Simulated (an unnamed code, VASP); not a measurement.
# CuO (Tenorite) in VASP and in the unnamed code

```
Cu O
1.0
     2.36810   -1.73053    0.00000
     2.36810    1.73053    0.00000
    -0.86916    0.00000    5.05944
Cu O
2 2
Direct
  0.49680 0.00320 0.50000
  0.00320 0.49680 0.00000
  0.40560 0.57140 0.75370
  0.57140 0.40560 0.25370
```

Alike in both runs: functional PBEsol; k mesh 8 × 8 × 5; occupations fermi-dirac, width 0.05 eV; no spin polarisation.

|  | VASP | unnamed code |
| --- | --- | --- |
| version | VASP 6.6.1 | unnamed code |
| potentials or method | VASP PAW PBE potentials, release 64 (Cu, O) | unnamed-code PAW |
| plane-wave cutoff (eV) | 520 | 420 |
| valence electrons in the cell | 34 | 50 |
| task | single point | band structure |

|  | VASP | unnamed code | unnamed code less VASP |
| --- | --- | --- | --- |
| gap on the k mesh at the Fermi level (eV) | none | none | - |
| pressure (GPa) | -5.0 | -5.7 | -0.64 |
| largest component of the traceless stress (GPa) | 2.34 | 2.69 | +0.349 |
| rms of the force components (eV/Å) | 0.414 | 0.408 | -0.0057 |

Atom by atom the forces differ by 0.021 eV/Å (rms over components). A gap of «none» marks a metal or a gap that the smearing closes. The two sets of potentials don't hold the same shells in valence.

Caveats: the run has no spin polarisation; semilocal functionals often make such compounds metallic where correlation or magnetic order opens a gap, which also shifts bond lengths; the PAW data sets were made with another functional, which shifts forces and pressure a little (VASP); the pressure holds a Pulay correction of +0.7 GPa for the finite cutoff (unnamed code); the PAW data sets come from PBE, with cores solved anew for the run's functional, which leaves a small shift of forces and pressure (unnamed code).

Run times:

- unnamed code: 19 s of wall time on 2 threads of an Arm Neoverse V1, started by `dft run input.yaml --threads 2 --pin off --max-ram 5632MiB --backend cpu --events-out ev --progress --plain --runs-dir out`.

Each time is that of a single run on a host shared with other jobs, which can slow it. A time includes anything else that the run computed. The unnamed code was a development build.
